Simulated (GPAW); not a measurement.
# PtS2 (P-3m1) in GPAW: further runs

Aim: see how the results for PtS2 move with the level of theory and the settings. Levels: r2SCAN+U, revPBE. Tasks: single point, relaxation of cell and atoms.

All numbers are computed with GPAW 26.7.0; they aren't measurements. Logs are shortened: lines on timing, memory, paths and dates and some standing lists are left out, and cuts for length are marked. The log counts tension as positive stress, the text compression.

### 1 Starting point

It takes space group P-3m1 (No. 164, trigonal). Conventional cell: a = 3.543 Å, b = 3.543 Å, c = 5.039 Å, α = 90.00°, β = 90.00°, γ = 120.00°. Pt (site symmetry -3m) has 6 S at 2.34 Å as nearest neighbours. S (site symmetry 3m) is surrounded by 3 Pt at 2.34 Å.

### 2 Single point, r2SCAN+U

Contents of run.py:

```python
from ase.dft.bandgap import bandgap
from ase.io import read, write
from ase.units import GPa
from gpaw import GPAW, PW

atoms = read('PtS2.cif')

calc = GPAW(mode=PW(500),
            xc='MGGA_X_R2SCAN+MGGA_C_R2SCAN',
            kpts={'size': (7, 7, 4), 'gamma': True},
            occupations={'name': 'fermi-dirac', 'width': 0.05},
            setups={'Pt': ':d,3.5'},
            nbands=26,
            maxiter=120,
            txt='gpaw.txt')
atoms.calc = calc
energy = atoms.get_potential_energy()
forces = atoms.get_forces()
stress = atoms.get_stress()
calc.write('gs.gpw')
write('result.traj', atoms)
print(f'Energy: {energy:.6f} eV')
print('Forces (eV/A):')
print(forces.round(4))
print('Stress (GPa):', (stress / GPa).round(3))
print('Fermi level:', round(calc.get_fermi_level(), 4), 'eV')
print(f'Gap: {bandgap(calc)[0]:.4f} eV, direct: {bandgap(calc, direct=True)[0]:.4f} eV')
```

Contents of PtS2.cif:

```cif
data_PtS2
_cell_length_a 3.54320000
_cell_length_b 3.54320000
_cell_length_c 5.03880000
_cell_angle_alpha 90.00000000
_cell_angle_beta 90.00000000
_cell_angle_gamma 120.00000000
_space_group_name_H-M_alt 'P1'
_space_group_name_Hall 'P 1'
_space_group_IT_number 1
loop_
_space_group_symop_operation_xyz
'x,y,z'
loop_
_atom_site_label
_atom_site_type_symbol
_atom_site_symmetry_multiplicity
_atom_site_Wyckoff_symbol
_atom_site_fract_x
_atom_site_fract_y
_atom_site_fract_z
_atom_site_occupancy
Pt1 Pt 1 a 0.0000000000 0.0000000000 0.0000000000 1
S1 S 1 a 0.6666666667 0.3333333333 0.7730000000 1
S2 S 1 a 0.3333333333 0.6666666667 0.2270000000 1
```

Potentials or basis: GPAW PAW data sets (gpaw-data 1.2.1), pw.

Started as:

```
$ OMP_NUM_THREADS=1 python run.py
```

gpaw.txt:

```text
__  _  _
 | _ |_)|_||  |
 |__||  | ||/\| - 26.7.0

Input parameters:
  mode=PW(ecut=500.0),
  kpts=MonkhorstPack(size=(7, 7, 4), gamma=True),
  maxiter=120,
  nbands=26,
  occupations=Occupations(name='fermi-dirac', width=0.05),
  setups={'Pt': ':d,3.5'},
  xc=XC(name='MGGA_X_R2SCAN+MGGA_C_R2SCAN')

Diagonalizing LCAO Hamiltonian
Converting LCAO to pw mode

            S

         S

       Pt

Atoms  # Å, Bohr magnetons
|   | symbol |         x |        y |        z |    initial magnetic moments |
|---|--------|-----------|----------|----------|-----------------------------|
| 0 |     Pt |  0.000000 | 0.000000 | 0.000000 | ( 0.0000,  0.0000,  0.0000) |
| 1 |      S |  1.771600 | 1.022834 | 3.894992 | ( 0.0000,  0.0000,  0.0000) |
| 2 |      S | -0.000000 | 2.045667 | 1.143808 | ( 0.0000,  0.0000,  0.0000) |

Unit cell  # Å
| periodic |         x |        y |        z |  lengths |     angles |
|----------|-----------|----------|----------|----------|------------|
|      yes |  3.543200 | 0.000000 | 0.000000 | 3.543200 |  90.000000 |
|      yes | -1.771600 | 3.068501 | 0.000000 | 3.543200 |  90.000000 |
|      yes |  0.000000 | 0.000000 | 5.038800 | 5.038800 | 120.000000 |

Number of symmetries: 12
Symmetry operations  # r_c * U_cc + t_c -> r_c
|    | kind |            matrix            |
|----|------|------------------------------|
|  0 |  σ   |  1, 1, 0,  0,-1, 0,  0, 0, 1 |
|  1 |  S6  |  1, 1, 0, -1, 0, 0,  0, 0,-1 |
|  2 |  E   |  1, 0, 0,  0, 1, 0,  0, 0, 1 |
|  3 |  C2  |  1, 0, 0, -1,-1, 0,  0, 0,-1 |
|  4 |  C2  |  0, 1, 0,  1, 0, 0,  0, 0,-1 |
|  5 |  C3  |  0, 1, 0, -1,-1, 0,  0, 0, 1 |
|  6 |  S6  |  0,-1, 0,  1, 1, 0,  0, 0,-1 |
|  7 |  σ   |  0,-1, 0, -1, 0, 0,  0, 0, 1 |
|  8 |  σ   | -1, 0, 0,  1, 1, 0,  0, 0, 1 |
|  9 |  i   | -1, 0, 0,  0,-1, 0,  0, 0,-1 |
| 10 |  C3  | -1,-1, 0,  1, 0, 0,  0, 0, 1 |
| 11 |  C2  | -1,-1, 0,  0, 1, 0,  0, 0,-1 |

BZ-sampling:
  Number of BZ points: 196
  Number of IBZ points: 28

  Monkhorst-Pack size: [7, 7, 4]
  Monkhorst-Pack shift: [0.0, 0.0, 0.125]

K-points  # in reciprocal-cell coordinates
|     |                                coordinates |     weight |
|-----|--------------------------------------------|------------|
|   0 | (  0.00000000,   0.00000000,   0.00000000) | 0.00510204 |
|   1 | (  0.00000000,   0.00000000,   0.25000000) | 0.01020408 |
|   2 | (  0.00000000,   0.00000000,   0.50000000) | 0.00510204 |
|   3 | (  0.14285714,   0.00000000,  -0.25000000) | 0.03061224 |
|   4 | (  0.14285714,   0.00000000,   0.00000000) | 0.03061224 |
|   5 | (  0.14285714,   0.00000000,   0.25000000) | 0.03061224 |
|   6 | (  0.14285714,   0.00000000,   0.50000000) | 0.03061224 |
|   7 | (  0.28571429,  -0.14285714,   0.00000000) | 0.03061224 |
|   8 | (  0.28571429,  -0.14285714,   0.25000000) | 0.06122449 |
|   9 | (  0.28571429,  -0.14285714,   0.50000000) | 0.03061224 |
| ... |                                            |            |
|  27 | (  0.42857143,   0.42857143,   0.50000000) | 0.03061224 |

Plane wave coefficients: 1411
Cutoff: 500.0 eV

Spin-components: 1 (collinear spins)
Bands:           26
Projectors:      16
Spin-degeneracy: 2
Datatype:        complex128

Parallelization:
  kpt:    1
  domain: 1
  band:   1

Density:
  Valence electrons: 28.0
  Components: 1
  Grid points: [20 20 27]
  Charge: 0.0  # |e|

Potential:
  Grid points: [20 20 27]

species:
  Pt:
    name:    Platinum
    Z:       78.0
    valence: 16
    core:    62
    charge:  0.0  # [|e|]
    Hubbard: {U: 3.5,  # eV
              l: 2,
              scale: True}
    compensation charges:
      type: gauss
      rc: 0.41  # [Å]
      lmax: 2
    cutoffs:
      filter: 2.26  # [Å]
      core: 2.26  # [Å]
    projectors
    | kind |    occ | energy [eV] | rcut [Å] |
    |------|--------|-------------|----------|
    |   6s |  1.000 |      -5.628 |    1.307 |
    |   5p |  6.000 |     -56.051 |    1.371 |
    |   6p |  0.000 |      -0.845 |    1.371 |
    |   5d |  9.000 |      -6.153 |    1.307 |
    |    s |        |      21.583 |    1.307 |
    |    d |        |      21.058 |    1.307 |

    Using partial waves for Pt as LCAO basis

  S:
    name:    Sulfur
    Z:       16.0
    valence: 6
    core:    10
    charge:  0.0  # [|e|]
    compensation charges:
      type: gauss
      rc: 0.24  # [Å]
      lmax: 2
    cutoffs:
      filter: 1.77  # [Å]
      core: 1.66  # [Å]
    projectors
    | kind |    occ | energy [eV] | rcut [Å] |
    |------|--------|-------------|----------|
    |   3s |  2.000 |     -17.254 |    0.974 |
    |   3p |  4.000 |      -7.008 |    0.979 |
    |    s |        |       9.957 |    0.974 |
    |    p |        |      20.203 |    0.979 |
    |    d |        |       0.000 |    0.900 |

    Using partial waves for S as LCAO basis

Reference energy: -522090.602563  # eV

eigensolver:
  PPCG
  Converge bands: occupied
  niter=2

density mixing:
  MSR1-Mixer
  Pratt-step length: 0.05
  Maximum mixing coefficient: 0.75
  Old densities: 10
  SVD Regularization: 0.005
  Good broyden scale: 1.0
  Trust region scale: 1.0
  Backstep threshold: 4.0
  History deletion threshold: 6.0
  Fourier metric: weight=20.0, sigma=0.015

occupation numbers:
  Fermi-Dirac:
    width: 0.0500  # eV

poisson solver:
  ecut: 4000.0  # eV

xc functional:
  name: MGGA_X_R2SCAN+MGGA_C_R2SCAN with 2 nearest neighbor stencil

convergence criteria:
- Maximum [total energy] change in last 3 cyles: 0.0005 eV / valence electron
- Maximum integral of absolute [dens]ity change: 0.0001 electrons / valence electron
- Maximum integral of absolute [eigenst]ate change: 4e-08 eV^2 / valence electron
maximum number of iterations: 120

SCF iterations
|iter     | |      energy | eigst |  dens |
|---------|-|-------------|-------|-------|
|iter:   1| |  -44.115125 | +0.28 |       |
|iter:   2| |  -37.370144 | -1.35 | -1.22 |
|iter:   3| |  -37.355826 | -2.10 | -1.27 |
|iter:   4| |  -37.444659 | -2.58 | -1.50 |
|iter:   5| |  -37.488354 | -2.79 | -1.77 |
|iter:   6| |  -37.488482 | -4.11 | -2.32 |
|iter:   7| |  -37.487996c| -4.45 | -2.61 |
|iter:   8| |  -37.488030c| -6.27 | -3.41 |
|iter:   9| |  -37.488050c| -6.63 | -3.76 |
|iter:  10| |  -37.488051c| -7.91c| -4.56c|

Converged in 10 steps
Energy contributions relative to reference atoms: (reference = -522090.602563)

Energy contributions:
  Kinetic:          26.546364
  Coulomb:         -24.670809
  Zero:             -0.873659
  External:          0.000000
  Xc:              -38.489943
  Entropy:          -0.000008
  Spinorbit:         0.000000
  ----------------------------
  Free energy:     -37.488055
  Extrapolated:    -37.488051

dipole moment: (-6.063438, -10.502183, -17.245683)  # |e|*Ang

Fermi level: 7.490
Eigenvalues  # (at kpt = [0.000, 0.000, 0.000])
| band index |      eig [eV] | occ [0-2] |
|------------|---------------|-----------|
|          0 |       -47.533 |     2.000 |
|        ... |               |           |
|          6 |        -0.469 |     2.000 |
|          7 |        -0.468 |     2.000 |
|          8 |         1.821 |     2.000 |
|          9 |         1.830 |     2.000 |
|         10 |         4.485 |     2.000 |
|         11 |         5.956 |     2.000 |
|         12 |         5.956 |     2.000 |
|         13 |         7.007 |     2.000 |
|         14 |         9.614 |     0.000 |
|         15 |         9.614 |     0.000 |
|         16 |        12.398 |     0.000 |
|         17 |        13.549 |     0.000 |
|         18 |        15.567 |     0.000 |
|         19 |        15.567 |     0.000 |
|         20 |        19.672 |     0.000 |
|         21 |        20.069 |     0.000 |
|        ... |               |           |
|         25 |        21.558 |     0.000 |

Gap: 0.908 eV
Transition (v -> c):
  (s=0, k=4, n=13, [0.14, 0.00, 0.00]) -> (s=0, k=10, n=14, [0.29, 0.00, -0.25])
Direct/indirect transitions are different
Direct gap: 1.177 eV
Transition at: (s=0, k=10, n=13, [0.29, 0.00, -0.25])

Forces  # eV/Ang
|        x |        y |        z |
|----------|----------|----------|
|  0.00000 |  0.00000 |  0.00000 |  # Pt   0
|  0.00000 |  0.00000 | -1.24087 |  # S    1
| -0.00000 | -0.00000 |  1.24087 |  # S    2

Stress tensor  # eV/Ang^3
|         x |         y |         z |
|-----------|-----------|-----------|
| -0.047279 |  0.000000 |  0.000000 |
|  0.000000 | -0.047279 | -0.000000 |
|  0.000000 | -0.000000 | -0.060885 |

# Writing to gs.gpw (mode='')
```

Wall time 1.8 min (1 thread of Intel Xeon at 2.50GHz (Skylake/Cascade Lake), shared host); peak memory 0.3 GiB.

What came out:

- Free energy: -37.4881 eV
- Pressure: 8.3 GPa
- Largest force: 1.241 eV/Å
- Band gap on the k mesh: 0.91 eV, indirect (least direct gap 1.18 eV)

Forces in eV/Å, atoms in the order of the input:
```
Pt   0.000  0.000  0.000
S    0.000  0.000 -1.241
S    0.000  0.000  1.241
```

Caveat: the cutoff is short for stress and forces, so pressures can be off by a GPa or more; the PAW data sets were made with another functional, which shifts forces and pressure a little; spin-orbit coupling is left out, which moves the levels of the heavy elements; an odd mesh through Γ misses points on the zone boundary, where band edges often lie.

### 3 Relaxation of cell and atoms, revPBE

Contents of run.py:

```python
from ase import Atoms
from ase.filters import FrechetCellFilter
from ase.io import write
from ase.optimize import BFGS
from gpaw import GPAW, PW

atoms = Atoms(['Pt', 'S', 'S'],
              cell=[[3.5432, 0.0, 0.0],
                    [-1.7716, 3.0685012107, 0.0],
                    [0.0, 0.0, 5.0388]],
              scaled_positions=[[0.0, 0.0, 0.0],
                                [0.6666666667, 0.3333333333, 0.773],
                                [0.3333333333, 0.6666666667, 0.227]],
              pbc=True)

calc = GPAW(mode=PW(600),
            xc='revPBE',
            kpts={'size': (9, 9, 5), 'gamma': True},
            occupations={'name': 'fermi-dirac', 'width': 0.05},
            nbands=26,
            convergence={'density': 1e-05, 'forces': 0.0001},
            maxiter=150,
            txt='gpaw.txt')
atoms.calc = calc
opt = BFGS(FrechetCellFilter(atoms), trajectory='relax.traj', logfile='-')
done = opt.run(fmax=0.02, steps=100)
calc.write('gs.gpw')
write('result.traj', atoms)
print('Converged:', done)
print('Cell:', atoms.cell.cellpar().round(4))
print('Volume:', round(atoms.get_volume(), 4))
print(atoms.get_scaled_positions().round(5))
```

Potentials or basis: the program's PAW data sets (release 1.2.1) made for this functional, pw.

Started as:

```
$ OMP_NUM_THREADS=1 python run.py
```

It took 18 min on 1 thread of Arm Neoverse V1, shared host; peak memory 0.56 GiB.

Results (log left out):

```yaml
Free_energy: -14.6549 eV
Relaxed_volume: 28.03 Å³/atom
Relaxed_cell: a = 3.596 Å, b = 3.596 Å, c = 7.506 Å, α = 90.00°, β = 90.00°, γ = 120.00°
Space_group_after_relaxing_to_0.05_Å: P-3m1 (No. 164)
Energy_gained_by_relaxing: 122.8 meV/atom
Ionic_steps: 17
Pressure_after_relaxing: 0.0 GPa
Largest_force_after_relaxing: 0.004 eV/Å
Band_gap_on_the_k_mesh: 1.72 eV, indirect (least direct gap 1.76 eV)
```

Forces on the atoms (eV/Å):
```
Pt   0.000  0.000  0.000
S    0.000  0.000 -0.004
S    0.000  0.000  0.004
```

Step by step:
```tsv
step	energy change (eV)	largest force (eV/Å)	pressure (GPa)	volume (Å³)
1	0.0000	1.3641	13.97	54.78
2	-0.1295	0.7455	8.46	56.04
3	-0.2093	0.0556	1.56	58.04
4	-0.2122	0.1476	0.73	58.40
5	-0.2155	0.2124	0.05	58.84
6	-0.2244	0.2952	-1.05	59.95
7	-0.2418	0.3340	-2.20	62.16
8	-0.2717	0.2195	-2.69	66.24
9	-0.2945	0.0871	-1.75	70.60
10	-0.3029	0.1960	-1.02	71.13
11	-0.3228	0.3631	0.90	70.88
12	-0.3344	0.3268	1.47	70.83
13	-0.3501	0.1612	1.35	72.63
14	-0.3593	0.0406	0.75	75.75
15	-0.3657	0.0160	0.29	79.84
16	-0.3678	0.0169	0.09	82.64
17	-0.3684	0.0036	0.00	84.08
```

Final structure:
```cif
data_structure
_symmetry_space_group_name_H-M 'P 1'
_symmetry_Int_Tables_number 1
_cell_length_a 3.5964
_cell_length_b 3.5964
_cell_length_c 7.5063
_cell_angle_alpha 90.000
_cell_angle_beta 90.000
_cell_angle_gamma 120.000
_cell_volume 84.08
loop_
_atom_site_label
_atom_site_type_symbol
_atom_site_fract_x
_atom_site_fract_y
_atom_site_fract_z
_atom_site_occupancy
Pt1 Pt 0.00000 0.00000 0.00000 1
S1 S 0.66667 0.33333 0.83587 1
S2 S 0.33333 0.66667 0.16413 1
```

Levels at points of the mesh, in eV from the valence-band top:
```tsv
k point	band 11	band 12	band 13	band 14	band 15	band 16	band 17	band 18
(0.00, 0.00, 0.00)	-0.80	-0.48	-0.26	-0.26	3.11	3.11	5.32	6.14
```

Caveat: the real-space grid changes only in steps as the cell moves; the volume moved by over 15 % at a fixed basis, so the end points are rough; spin-orbit coupling is left out, which moves the levels of the heavy elements; an odd mesh through Γ misses points on the zone boundary, where band edges often lie; this functional lacks dispersion, which binds the layers, so the pressure and a relaxed spacing across them are unreliable, and here the layers came unbound; the volume moved by +53 % from the deposited cell, more than functionals usually miss.
